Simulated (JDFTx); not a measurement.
TaC, 2 atoms in the cell. Symmetry: Fm-3m, No. 225, cubic system. The conventional cell has a = 4.446 Å, b = 4.446 Å, c = 4.446 Å, α = 90.00°, β = 90.00°, γ = 90.00°. Ta (site symmetry m-3m) has 6 C at 2.22 Å as nearest neighbours. C (site symmetry m-3m) has 6 Ta at 2.22 Å as nearest neighbours. 

* Program: JDFTx 1.7.0 (patched build)
* Task: single point
* Functional: PBE
* Potentials or basis: PseudoDojo-SR-PBE-0.5-standard
* Cutoff: 1116 eV
* Density cutoff: 8925 eV
* k mesh: 5 × 5 × 5
* Occupations: fermi-dirac, width 0.05 eV
* Spin: no spin polarisation
* Bands: 14
* Density cutoff over wavefunction cutoff: 8
* Max SCF steps: 100
* SCF threshold on the energy: 1e-09 Ha
* Solver of the electrons: scf
* Further solve for the empty bands: yes

Potentials or basis: PseudoDojo-SR-PBE-0.5-standard.

Run with:

```console
$ jdftx -c 1 -i TaC.in -o TaC.out
```

Hardware: 1 thread of AMD EPYC 9R14 (Zen 4), with other jobs on the host.

Problem. How long does it take, and how much memory?

Solution. Wall time 9.3 s on 1 thread of AMD EPYC 9R14 (Zen 4), with other jobs on the host, peak memory 0.09 GiB. Counts: scf iterations 10, bands 14, k points 10, plane waves 1859.
